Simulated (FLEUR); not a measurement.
Runs of FLEUR MaX-R8.1 (later development tree) on CrB2. The structure is hexagonal, space group P6/mmm (No. 191). Conventional cell: a = 2.970 Å, b = 2.970 Å, c = 3.070 Å, α = 90.00°, β = 90.00°, γ = 120.00°. Cr (site symmetry 6/mmm) has 12 B at 2.30 Å as nearest neighbours. B (site symmetry -6m2) has 3 B at 1.71 Å as nearest neighbours. 

```tsv
level	U	k mesh	gmax	muffin-tin radii	local orbitals a species	max iterations	mixer history	kmax	gap on the mesh (eV)	moment (μB)
PBEsol+U	Cr d U = 2 eV	8 × 8 × 7	15 1/bohr	Cr 2.5, B 1.49 bohr	Cr 4, B 3	100	50	4.83 1/bohr	none	2.08
PBEsol+U	Cr d U = 5 eV	8 × 8 × 7	15 1/bohr	Cr 2.5, B 1.49 bohr	Cr 4, B 3	100	50	4.83 1/bohr	none	2.66
PBE	-	10 × 10 × 9	15.3 1/bohr	Cr 2.45, B 1.46 bohr	Cr 5, B 3	60	15	4.93 1/bohr	none	1.25
PBEsol+U	Cr d U = 4 eV	8 × 8 × 7	15 1/bohr	Cr 2.5, B 1.49 bohr	Cr 4, B 3	100	50	4.83 1/bohr	none	2.47
PBEsol+U	Cr d U = 0.0 eV	8 × 8 × 7	15 1/bohr	Cr 2.5, B 1.49 bohr	Cr 4, B 3	100	50	4.83 1/bohr	none	(b)
PBEsol+U	Cr d U = 3 eV	8 × 8 × 7	15 1/bohr	Cr 2.5, B 1.49 bohr	Cr 4, B 3	100	50	4.83 1/bohr	none	2.31
PBEsol+U	Cr d U = 6 eV	8 × 8 × 7	15 1/bohr	Cr 2.5, B 1.49 bohr	Cr 4, B 3	100	50	4.83 1/bohr	none	(a)
```

Alike in all rows: task single point; potentials or basis all-electron, FLAPW; spin collinear, ferromagnetic start; cell as given; smearing fermi-dirac 0.05 eV.

Task: Estimate the missing entries.

Result: (a) 2.76; (b) 1.07.

Caveats: a cell with one magnetic atom can't hold antiferromagnetic order, which such compounds often take; the U is typed as a test and isn't derived for this compound (some runs); the moment fell far below its start of 4.5 μB, so a state of higher moment may lie lower in energy (some runs).

A gap of «none» marks a metal or a gap under the smearing width.

Wall time of the runs with 3 atoms in the input: PBEsol+U single point (6 runs), 99 s to 2.5 min each on one thread of Arm Neoverse V1; PBE single point, 7.2 min on one thread of Arm Neoverse V2. Launch command: `inpgen -f crystal.txt -profile fastHighL; fleur_MPI`. This isn't a like-for-like benchmark. The hosts were shared with other jobs, which can slow a run.
